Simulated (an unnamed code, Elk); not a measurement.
**Ti: eigenvalues along the path**

```xyz
1
Lattice="-1.6410 1.6410 1.6410 1.6410 -1.6410 1.6410 1.6410 1.6410 -1.6410" Properties=species:S:1:pos:R:3 pbc="T T T"
Ti    0.0000    0.0000    0.0000
```

The structure is an experimental refinement, used without relaxation.

Computed with DFT, PBE, all-electron APW+lo, Dirac cores, scalar-relativistic bands with second-variational spin-orbit coupling in Elk 11.2.3 with local patches.

Settings: a Γ-centred 12×12×12 k mesh, Fermi–Dirac smearing of 0.0272 eV, R·Kmax = 8 on the mean sphere radius, lmax = 10, no spin polarisation; the unnamed code's LAPW agrees with Elk's plain run of this crystal in finding no gap (where the two part, Elk's levels and gaps are left out); second-variational spin–orbit splittings of p shells run somewhat low.

Path points, in fractions of the reciprocal vectors: Γ (0.000, 0.000, 0.000), H (0.500, -0.500, 0.500), N (0.000, 0.000, 0.500), P (0.250, 0.250, 0.250). Levels in eV from the Fermi level, one of each degenerate spinor pair; bands 9 to 25, counted from the lowest band of the run. The gap is zero.

```
# k(1/Å) point b9 b11 b13 b15 b17 b19 b21 b23 b25
0.000 Γ -5.93 0.94 0.94 0.97 2.67 2.67 17.99 17.99 17.99
0.383 - -5.27 0.90 0.92 1.20 2.12 2.87 16.56 18.19 18.20
0.766 - -3.59 0.78 1.00 1.03 1.86 3.26 15.23 16.35 16.41
1.149 - -1.97 -0.67 1.63 1.66 2.74 3.94 12.99 13.07 14.69
1.532 - -1.82 -1.71 2.85 2.88 3.51 6.20 9.83 9.92 14.55
1.914 H -2.07 -2.07 3.81 3.81 3.85 8.14 8.29 8.29 14.54
2.253 - -1.82 -1.81 2.79 2.94 3.87 7.54 8.26 9.51 14.69
2.591 - -1.53 -1.04 1.18 1.81 3.99 5.97 8.37 11.91 14.51
2.930 - -2.06 0.02 0.12 2.17 4.11 4.17 8.51 13.93 14.54
3.268 N -2.44 -0.40 1.05 2.66 3.00 4.16 8.57 13.53 16.37
3.607 - -2.76 -0.23 0.42 2.61 2.92 3.56 10.25 14.21 17.45
3.945 - -4.07 0.22 0.43 2.33 2.39 2.78 13.63 15.95 19.01
4.283 - -5.41 0.72 0.86 1.33 2.46 2.69 16.71 17.64 18.34
4.622 Γ -5.93 0.94 0.94 0.97 2.67 2.67 17.99 17.99 17.99
5.036 - -5.16 0.65 0.66 1.61 2.56 2.57 16.62 16.64 18.68
5.451 - -3.24 -0.12 -0.12 2.69 2.71 3.38 13.60 13.64 15.45
5.865 - -1.18 -0.64 -0.63 2.95 2.97 5.76 10.88 10.93 11.12
6.280 P -0.65 -0.62 -0.62 3.06 3.06 8.87 8.91 8.91 9.32
6.694 - -1.02 -0.51 -0.49 2.94 2.96 7.82 7.83 8.98 13.73
7.109 - -0.89 -0.88 -0.26 2.92 2.93 7.85 7.87 9.03 18.70
7.523 - -1.69 -1.69 2.00 3.43 3.44 8.16 8.23 8.83 15.60
7.938 H -2.07 -2.07 3.81 3.81 3.85 8.14 8.29 8.29 14.54
9.596 P -0.65 -0.62 -0.62 3.06 3.06 8.87 8.91 8.91 9.32
9.915 - -1.16 -0.68 -0.21 2.95 3.05 6.81 8.44 11.00 11.14
10.234 - -2.05 -0.51 0.54 2.75 3.02 5.03 8.49 12.76 14.19
10.553 N -2.44 -0.40 1.05 2.66 3.00 4.16 8.57 13.53 16.37
```

Wall times: unnamed code, 7.4 s, on one thread of Arm Neoverse N1 (where recorded). The unnamed code was a development build.
